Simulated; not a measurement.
# TiAu (Pm-3m): notebook

The runs below take TiAu through single point, equation of state, with PBEsol.

Program: an electronic-structure code. These are calculated values, not measurements. Logs are shortened: lines on timing, memory, paths and dates and some standing lists are left out, and cuts for length are marked.

### 1 Starting point

The structure is cubic, space group Pm-3m (No. 221). The conventional cell has a = 3.254 Å, b = 3.254 Å, c = 3.254 Å, α = 90.00°, β = 90.00°, γ = 90.00°. Au (site symmetry m-3m) is surrounded by 8 Ti at 2.82 Å. Ti (site symmetry m-3m) has 8 Au at 2.82 Å as nearest neighbours.

Measurements of this composition are mostly on another form, of space group No. 51.

### 2 Single point, PBEsol, 16.19 Å³/atom (volume scaled by 0.94)

Input file input.yaml:

```yaml
crystal:
  lattice:
    - [3.1875731978, 0.0, 0.0]
    - [0.0, 3.1875731978, 0.0]
    - [0.0, 0.0, 3.1875731978]
  atoms:
    - { symbol: Au, position: [0.0, 0.0, 0.0] }
    - { symbol: Ti, position: [0.5, 0.5, 0.5] }
kpoints:
  mp_grid: { grid: [8, 8, 8] }
scf:
  occupations: { method: fermi_dirac, width: 0.05 }
hamiltonian:
  xc: pbesol
  pseudopotentials: { kind: all_electron, lapw: { basis_error: 0.001 } }
output:
  forces: true
  stress: true
  eigenvalues: true
```

Potentials or basis: all-electron LAPW, scalar-relativistic.

Run with:

```console
$ dft run input.yaml --threads 1 --pin off --max-ram 3072MiB --backend cpu --events-out ev --progress --plain --runs-dir out
```

Log:

```text
Warning: RAYON_NUM_THREADS=1 ignored (pool sized by the plan → 1); use --threads N
LAPW: plane waves up to 8.193 Å⁻¹, error target 1.0e-3 eV per atom; small_component_spin mean_spin; Ti in spheres of 1.337 Å, 12 of its electrons in bands, Dirac shells []; Au in spheres of 1.423 Å, 43 of its electrons in bands, Dirac shells [] (how accurate: hamiltonian.pseudopotentials.lapw.basis_error, Limitations)
Engine: dft, x86_64-unknown-linux-gnu
Pseudopotentials: kind: all_electron
Pseudopotential: Au, LAPW, valence charge 43, lapw/all_electron/scalar/gaussian/Au, Koelling and Harmon's equation, gaussian nucleus
Pseudopotential: Ti, LAPW, valence charge 12, lapw/all_electron/scalar/gaussian/Ti, Koelling and Harmon's equation, gaussian nucleus
Functional definition: PBEsol
  exchange = pbesol_x
  correlation = pbesol_c
Crystal: 2 atoms, lattice volume = 32.388 Å³
Basis set: ecut = 255.7316585918715 eV, 305 PW (Γ), exchange–correlation at level 2
Bands: 33, of which v1, the nominal top of the filled ones, is band 28 counted from 1 (27 counted from 0)
Symmetry: 48 space group operations
Space group: Pm-3m (ITA 221), of the structure as read, at distance tolerance 3.2e-5 Å
k-points: 35 of 512
Non-local potential: Au, projectors of the file, none
Non-local potential: Ti, projectors of the file, none
Initial density: superposition of atomic densities (chi_scale 0.1, normalization cell, long waves kept (reshape's long-wave potential 0.00 eV rms))
Initial wavefunctions: plane waves of lowest kinetic energy (no species holds an atomic orbital)
Functional: x = pbesol(κ = 0.804, μ = 0.12345679012345678), c = pbesol(β = 0.046)
iter 1 solved again at ethr=2.77e-3 eV; its pass at ethr=1.00e-1 eV (dr2=1.52e0 eV) is discarded
SCF iter   1: F=—  HF=-540292.448862 eV  |F-HF|=—  |Δ(HF+E_count)|=         —  Δρ=5.62e-2  dr2=1.52e0  ethr=2.77e-3  ⟨swp⟩=2.0  Hψ=7457  notcnv=0
preconditioner: auto → Kerker (q_TF=auto, 2.980 Å⁻¹)  [metal: Δε(μ)=0.050 eV  Ē_g=6.526 eV  σ=0.050 eV  W_gap=0.24  n_scr=18 (ndim 8)  ℏωp=25.3 eV  f_vac=0.000  D(μ)=3.83/eV (n_scr^D=56)]
SCF iter   2: F=—  HF=-540291.911954 eV  |F-HF|=—  |Δ(HF+E_count)|=   5.37e-1  Δρ=3.89e-2  dr2=8.54e-1  ethr=2.77e-3  ⟨swp⟩=2.4  Hψ=3484  notcnv=0
iter 3 solved again at ethr=3.61e-5 eV; its pass at ethr=1.55e-3 eV (dr2=1.98e-2 eV) is discarded
SCF iter   3: F=—  HF=-540290.939906 eV  |F-HF|=—  |Δ(HF+E_count)|=   9.72e-1  Δρ=8.42e-3  dr2=1.99e-2  ethr=3.61e-5  ⟨swp⟩=2.0  Hψ=5883  notcnv=0
SCF iter   4: F=—  HF=-540290.932051 eV  |F-HF|=—  |Δ(HF+E_count)|=         —  Δρ=5.79e-3  dr2=1.18e-2  ethr=3.61e-5  ⟨swp⟩=2.0  Hψ=3472  notcnv=0
the basis was enlarged: its passes take 222.0 KiB over the memory plan, 1 of 1 planned eigensolver slots
SCF iter   5: F=—  HF=-540290.930465 eV  |F-HF|=—  |Δ(HF+E_count)|=   1.59e-3  Δρ=1.95e-3  dr2=1.46e-3  ethr=2.14e-5  ⟨swp⟩=2.0  Hψ=3473  notcnv=0
SCF iter   6: F=—  HF=-540290.930642 eV  |F-HF|=—  |Δ(HF+E_count)|=   1.77e-4  Δρ=9.32e-4  dr2=4.28e-4  ethr=2.66e-6  ⟨swp⟩=2.0  Hψ=3471  notcnv=0
SCF iter   7: F=—  HF=-540290.930532 eV  |F-HF|=—  |Δ(HF+E_count)|=   1.10e-4  Δρ=3.76e-4  dr2=7.73e-5  ethr=7.78e-7  ⟨swp⟩=2.0  Hψ=3471  notcnv=0
SCF iter   8: F=—  HF=-540290.930509 eV  |F-HF|=—  |Δ(HF+E_count)|=   2.22e-5  Δρ=7.77e-5  dr2=1.74e-6  ethr=1.41e-7  ⟨swp⟩=2.0  Hψ=3471  notcnv=0
SCF iter   9: F=—  HF=-540290.930510 eV  |F-HF|=—  |Δ(HF+E_count)|=   1.96e-7  Δρ=2.24e-5  dr2=2.51e-7  ethr=3.17e-9  ⟨swp⟩=2.0  Hψ=3471  notcnv=0
SCF iter  10: F=—  HF=-540290.930510 eV  |F-HF|=—  |Δ(HF+E_count)|=   1.25e-8  Δρ=2.24e-5  dr2=3.17e-7  ethr=4.56e-10  ⟨swp⟩=2.0  Hψ=3471  notcnv=0
SCF iter  11: F=-540290.930509 eV  HF=-540290.930510 eV  |F-HF|=1.14e-7  |Δ(HF+E_count)|=   8.93e-8  Δρ=9.40e-6  dr2=5.68e-8  ethr=4.56e-10  ⟨swp⟩=2.0  Hψ=3471  notcnv=0
SCF 1 converged in 11 iterations: F = -540290.930509 eV  dr2 = 5.68e-8
SCF converged after 11 iterations
Free energy (F): -540290.930509 eV
Harris-Foulkes:  -540290.930510 eV  (|F-HF|=1.14e-7)
Internal energy: -540290.899722 eV  (E = F + TS)
E sigma→0 (E₀):  -540290.915116 eV
Entropy (-TS):   -0.030787 eV (-15.394 meV/atom)
Fermi energy:    21.226045 eV
--- Per-component energies (eV) ---
  E_band       = -4125.154449
  E_kinetic    = 612737.449656
  E_xc         = -10893.390052
  E_electrostatic = -1142134.959326  (all electrons and nuclei)
  E_smearing   = -0.030787  (= −TS)
  E_closure    = 0.000000  (closes the sum)
  E_atoms      = -540279.110163  (free atoms, spherical and without spin; not in F)
  Σ components = -540290.930509   (vs F -540290.930509, Δ=0.00e0)
  Basis errors (estimates in eV, not in F): energy 2.0e-4 per atom: plane waves 1.8e-4 (9.2e-5 summed), levels above the bands 9.1e-60, relativity 3.5e-9, radial functions 2.5e-5, core shells 2.5e-7; eigenvalues (radial functions only) 2.0e-6; not estimated: angular momenta, meshes, grids; target (lapw.basis_error) 1.0e-3; muffin-tin radii Ti 1.337 Å, Au 1.423 Å
--- Forces (eV/Å), atoms counted from 1 ---
  atom   1  Au    -0.00000000     0.00000000     0.00000000
  atom   2  Ti    -0.00000000     0.00000000     0.00000000
  max |Σ_I F_I| component: 1.54e-29 eV/Å
--- Stress (GPa, compression-positive) ---
        4.751559       0.000000       0.000000
        0.000000       4.751559       0.000000
        0.000000       0.000000       4.751559
  P = ⅓ Tr σ = 4.7516 GPa (47.516 kbar)
--- Band table (eV; the first three rows and the last of 35) ---
  k-point 0: bands = ["-302.4115", "-302.4115", "-302.4115", "-302.3789", "-302.3789", "-85.2929", "-58.3889", "-58.3655", "-58.3655", "-58.3655", "-58.3471", "-58.3471", "-58.3471", "-36.6382", "-36.6382", "-36.6382", "-35.9220", "-12.2078", "-12.2078", "-12.2078", "12.0706", "14.5258", "14.5258", "16.6311", "16.6311", "16.6311", "21.5076", "21.5076", "23.3349", "23.3349", "23.3349", "28.1461", "28.1461"]
  k-point 1: bands = ["-302.4115", "-302.4115", "-302.4115", "-302.3789", "-302.3789", "-85.2927", "-58.3889", "-58.3655", "-58.3655", "-58.3655", "-58.3471", "-58.3471", "-58.3471", "-36.6468", "-36.6377", "-36.6377", "-35.9161", "-12.2330", "-12.2066", "-12.2066", "12.3577", "14.6123", "14.7022", "16.5670", "16.5670", "16.6758", "21.3389", "21.5408", "22.9191", "22.9191", "23.2482", "26.8944", "28.9357"]
  k-point 2: bands = ["-302.4115", "-302.4115", "-302.4115", "-302.3789", "-302.3789", "-85.2925", "-58.3889", "-58.3656", "-58.3655", "-58.3655", "-58.3472", "-58.3471", "-58.3471", "-36.6672", "-36.6367", "-36.6367", "-35.9021", "-12.2933", "-12.2038", "-12.2038", "13.1282", "14.8379", "15.2149", "16.4169", "16.4169", "16.7879", "20.9172", "21.3427", "22.1799", "22.1799", "23.0354", "24.9115", "30.7705"]
  k-point 34: bands = ["-302.4115", "-302.4115", "-302.4115", "-302.3789", "-302.3789", "-85.2905", "-58.3889", "-58.3655", "-58.3655", "-58.3655", "-58.3472", "-58.3472", "-58.3472", "-36.6666", "-36.6666", "-36.6666", "-35.8803", "-12.3390", "-12.3390", "-12.3390", "15.1860", "15.1860", "15.1860", "17.8255", "17.8255", "19.0816", "19.0816", "19.0816", "23.5951", "23.5951", "23.8021", "29.1320", "29.1320"]
```

Run time: 30 s. Hardware: 1 thread of Intel Xeon at 2.50GHz (Skylake/Cascade Lake), shared host; peak memory 0.35 GiB.

Results:

```
Free energy            : -540290.9305 eV
Pressure               : 4.8 GPa
Band gap on the k mesh : none (metal or under the smearing width)
```

### 3 Single point, PBEsol, 16.54 Å³/atom (volume scaled by 0.96)

Edit input.yaml of step 2 so:

```diff
@@ -2,5 +2,5 @@
   lattice:
-    - [3.1875731978, 0.0, 0.0]
-    - [0.0, 3.1875731978, 0.0]
-    - [0.0, 0.0, 3.1875731978]
+    - [3.2100216359, 0.0, 0.0]
+    - [0.0, 3.2100216359, 0.0]
+    - [0.0, 0.0, 3.2100216359]
   atoms:
```

Potentials or basis: all-electron LAPW, scalar-relativistic.

Run with:

```console
$ dft run input.yaml --threads 1 --pin off --max-ram 3072MiB --backend cpu --events-out ev --progress --plain --runs-dir out
```

It took 31 s on 1 thread of Intel Xeon at 2.50GHz (Skylake/Cascade Lake), shared host; peak memory 0.35 GiB.

The run converged. Its results:

```
Free energy            : -540290.9430 eV
Pressure               : 1.1 GPa
Band gap on the k mesh : none (metal or under the smearing width)
```

### 4 Single point, PBEsol, 16.88 Å³/atom (volume scaled by 0.98)

Edit input.yaml of step 3 so:

```diff
@@ -2,5 +2,5 @@
   lattice:
-    - [3.2100216359, 0.0, 0.0]
-    - [0.0, 3.2100216359, 0.0]
-    - [0.0, 0.0, 3.2100216359]
+    - [3.2321604158, 0.0, 0.0]
+    - [0.0, 3.2321604158, 0.0]
+    - [0.0, 0.0, 3.2321604158]
   atoms:
```

Run with:

```console
$ dft run input.yaml --threads 1 --pin off --max-ram 3072MiB --backend cpu --events-out ev --progress --plain --runs-dir out
```

Wall time 30 s (1 thread of Intel Xeon at 2.50GHz (Skylake/Cascade Lake), shared host); peak memory 0.34 GiB.

Results (log left out):

```yaml
Free_energy: -540290.9406 eV
Pressure: -2.1 GPa
Band_gap_on_the_k_mesh: none (metal or under the smearing width)
```

### 5 Single point, PBEsol, 17.23 Å³/atom

Edit input.yaml of step 4 so:

```diff
@@ -2,5 +2,5 @@
   lattice:
-    - [3.2321604158, 0.0, 0.0]
-    - [0.0, 3.2321604158, 0.0]
-    - [0.0, 0.0, 3.2321604158]
+    - [3.254, 0.0, 0.0]
+    - [0.0, 3.254, 0.0]
+    - [0.0, 0.0, 3.254]
   atoms:
```

Run with:

```console
$ dft run input.yaml --threads 1 --pin off --max-ram 3072MiB --backend cpu --events-out ev --progress --plain --runs-dir out
```

It took 29 s on 1 thread of Intel Xeon at 2.50GHz (Skylake/Cascade Lake), shared host; peak memory 0.35 GiB.

The run converged. Its results:

```
Free energy            : -540290.9252 eV
Pressure               : -5.0 GPa
Band gap on the k mesh : none (metal or under the smearing width)
```

### 6 Single point, PBEsol, 17.57 Å³/atom (volume scaled by 1.02)

Edit input.yaml of step 5 so:

```diff
@@ -2,5 +2,5 @@
   lattice:
-    - [3.254, 0.0, 0.0]
-    - [0.0, 3.254, 0.0]
-    - [0.0, 0.0, 3.254]
+    - [3.2755502969, 0.0, 0.0]
+    - [0.0, 3.2755502969, 0.0]
+    - [0.0, 0.0, 3.2755502969]
   atoms:
```

Potentials or basis: all-electron LAPW, scalar-relativistic.

Run with:

```console
$ dft run input.yaml --threads 1 --pin off --max-ram 3072MiB --backend cpu --events-out ev --progress --plain --runs-dir out
```

Wall time 26 s (1 thread of Intel Xeon at 2.50GHz (Skylake/Cascade Lake), shared host); peak memory 0.35 GiB.

Results (log left out):

```yaml
Free_energy: -540290.8981 eV
Pressure: -7.5 GPa
Band_gap_on_the_k_mesh: none (metal or under the smearing width)
```

### 7 Single point, PBEsol, 17.92 Å³/atom (volume scaled by 1.04)

Edit input.yaml of step 6 so:

```diff
@@ -2,5 +2,5 @@
   lattice:
-    - [3.2755502969, 0.0, 0.0]
-    - [0.0, 3.2755502969, 0.0]
-    - [0.0, 0.0, 3.2755502969]
+    - [3.2968207, 0.0, 0.0]
+    - [0.0, 3.2968207, 0.0]
+    - [0.0, 0.0, 3.2968207]
   atoms:
```

Run with:

```console
$ dft run input.yaml --threads 1 --pin off --max-ram 3072MiB --backend cpu --events-out ev --progress --plain --runs-dir out
```

It took 31 s on 1 thread of Intel Xeon at 2.50GHz (Skylake/Cascade Lake), shared host; peak memory 0.35 GiB.

Results (log left out):

| Item | Value |
| --- | --- |
| Free energy | -540290.8607 eV |
| Pressure | -9.8 GPa |
| Band gap on the k mesh | none (metal or under the smearing width) |

### 8 Single point, PBEsol, 18.26 Å³/atom (volume scaled by 1.06)

Edit input.yaml of step 7 so:

```diff
@@ -2,5 +2,5 @@
   lattice:
-    - [3.2968207, 0.0, 0.0]
-    - [0.0, 3.2968207, 0.0]
-    - [0.0, 0.0, 3.2968207]
+    - [3.3178201242, 0.0, 0.0]
+    - [0.0, 3.3178201242, 0.0]
+    - [0.0, 0.0, 3.3178201242]
   atoms:
```

Run with:

```console
$ dft run input.yaml --threads 1 --pin off --max-ram 3072MiB --backend cpu --events-out ev --progress --plain --runs-dir out
```

It took 27 s on 1 thread of Intel Xeon at 2.50GHz (Skylake/Cascade Lake), shared host; peak memory 0.35 GiB.

The run converged. Its results:

```
Free energy            : -540290.8142 eV
Pressure               : -11.8 GPa
Band gap on the k mesh : none (metal or under the smearing width)
```

### 9 Equation of state, PBEsol

Potentials or basis: all-electron LAPW, scalar-relativistic.

No new run: the results of the series are fitted here.

Results:

```
Equilibrium volume                      : 16.65 Å³/atom
Bulk modulus                            : 159 GPa
Pressure derivative of the bulk modulus : 4.8
```

Energy against volume, from the lowest point:
```
volume (Å³/atom)  energy (meV/atom)
          16.194               6.23
          16.538               0.00
          16.883               1.16
          17.228               8.88
          17.572              22.41
          17.917              41.12
          18.261              64.40
```
